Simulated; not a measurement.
SrAl2: energy from the work of forces and stress

```
Sr Al
1.0
     0.00000    4.12875    4.12875
     4.12875    0.00000    4.12875
     4.12875    4.12875    0.00000
Sr Al
2 4
Direct
  0.00000 0.00000 0.00000
  0.25000 0.25000 0.25000
  0.62500 0.62500 0.62500
  0.12500 0.62500 0.62500
  0.62500 0.12500 0.62500
  0.62500 0.62500 0.12500
```

All numbers below come from DFT PBEsol, scalar-relativistic, plane waves, PAW.

Plane waves to 420 eV, a k mesh through Γ of 8×8×8 on the computed 6-atom cell and Gaussian smearing (0.10 eV); no spin polarisation.

At the start the stress (GPa, compression positive, xx yy zz yz xz xy) is -1.09 -1.09 -1.09 0.00 0.00 0.00 and all forces are under 0.005 eV/Å. Each variant moves atoms by u and then strains the cell by ε, so an atom ends at (r + u)(1 + ε); shears are tensor components, each standing twice in ε. The starting volume is 140.76 Å³.

Variant 1: strain (xx yy zz yz xz xy, %) -3.59 -3.59 -3.59 0.00 0.00 0.00. There the stress is 5.37 5.37 5.37 0.00 0.00 0.00 GPa.

Variant 2: strain (xx yy zz yz xz xy, %) -3.57 -3.57 -3.57 0.00 0.00 0.00. There the stress is 5.34 5.34 5.34 0.00 0.00 0.00 GPa.

Variant 3: no strain, moves (Å) Al3 (0.000, 0.150, 0.000). There the stress is -0.99 -0.88 -0.99 0.03 -0.02 0.03 GPa and the forces (eV/Å) are Sr1 (-0.05, 0.16, -0.05); Sr2 (-0.04, 0.11, -0.04); Al3 (-0.03, -0.56, -0.03); Al4 (-0.05, 0.13, 0.12); Al5 (0.05, 0.04, 0.05); Al6 (0.12, 0.13, -0.05).

Variant 4: strain (xx yy zz yz xz xy, %) 3.87 3.87 3.87 0.00 0.00 0.00. There the stress is -5.30 -5.30 -5.30 0.00 0.00 0.00 GPa.

Problem. Estimate each change of free energy from forces and stresses by the trapezoid rule along the path (r + tu)(1 + tε), t from 0 to 1, and compare with the computed change.

Solution. The derivative of the energy along the path is −F·u(1 + tε) for the atoms and −V σ(1 + tε)⁻¹ : ε for the cell, with F, σ and V taken at t (σ positive in compression; 1 eV/Å³ = 160.2 GPa). Averaging t = 0 and t = 1 gives, in meV per atom:
```json
{"variant": "1", "work on atoms": "0.0", "work on cell": "30.7", "sum": "30.7", "computed": "28.2"}
{"variant": "2", "work on atoms": "0.0", "work on cell": "30.4", "sum": "30.4", "computed": "27.9"}
{"variant": "3", "work on atoms": "7.0", "work on cell": "0.0", "sum": "7.0", "computed": "6.9"}
{"variant": "4", "work on atoms": "0.0", "work on cell": "57.8", "sum": "57.8", "computed": "60.4"}
```

The rule is exact for a quadratic energy surface and overshoots a term ct³ by c/2, so the difference between the last two columns measures the net anharmonic part along the path (terms of opposite sign can cancel, and the finite basis adds a little): 1 to 9 % here.

Time and hardware: 5 timed runs behind this (PBEsol single point; inputs of 6 atoms) took 6.2 to 45 s of wall time each (median 8.3 s), on one thread (processor not recorded). Launch command: `dft run input.yaml --threads 1 --pin off --max-ram 1331MiB --backend cpu --events-out ev --progress --plain --runs-dir out`. The program was a development build.
